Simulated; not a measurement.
CsCl (Fm-3m) from a database of computed structures (r2SCAN geometry), in the program:

```
Cs Cl
1.0
     0.00000    3.50210    3.50210
     3.50210    0.00000    3.50210
     3.50210    3.50210    0.00000
Cs Cl
1 1
Direct
  0.00000 0.00000 0.00000
  0.50000 0.50000 0.50000
```

G0W0@r2SCAN with 636 empty bands, a screening cutoff of 220 eV and a 4×4×4 mesh (PAW, contour deformation) gives 7.824 eV over the mesh points, from an r2SCAN gap of 5.486 eV; it sums over 644 bands with 609 plane waves in the screening and a wave cutoff of 500 eV. G0W0 values are finite-basis, finite-mesh values. The values are computed, spin-unpolarised, and not measurements.

(1) Estimate the gap with empty bands 1169, screening cutoff 300 eV.

(2) Another run gave a Kohn-Sham gap of 5.486 eV and a G0W0 gap of 7.735 eV, summing over 644 bands with 609 plane waves in the screening and a wave cutoff of 500 eV. What was changed?

(3) Estimate the gap with starting point HSE06, with them a wave cutoff of 420 eV.

Results:

(1) 7.880 eV (+0.056 eV), from a Kohn-Sham gap of 5.486 eV.

(2) Frequency model Godby-Needs pole. Only the quasiparticle gap differs.

(3) 8.093 eV (+0.269 eV), from a Kohn-Sham gap of 6.170 eV.

Spin-orbit coupling is left out.

Timing: 4 timed runs behind this (inputs of 2 atoms) took 21 to 86 s of wall time each, on one NVIDIA H100 GPU, with 2 threads of AMD EPYC 7R13 (Zen 3). The hosts were shared, and the program was a development build.
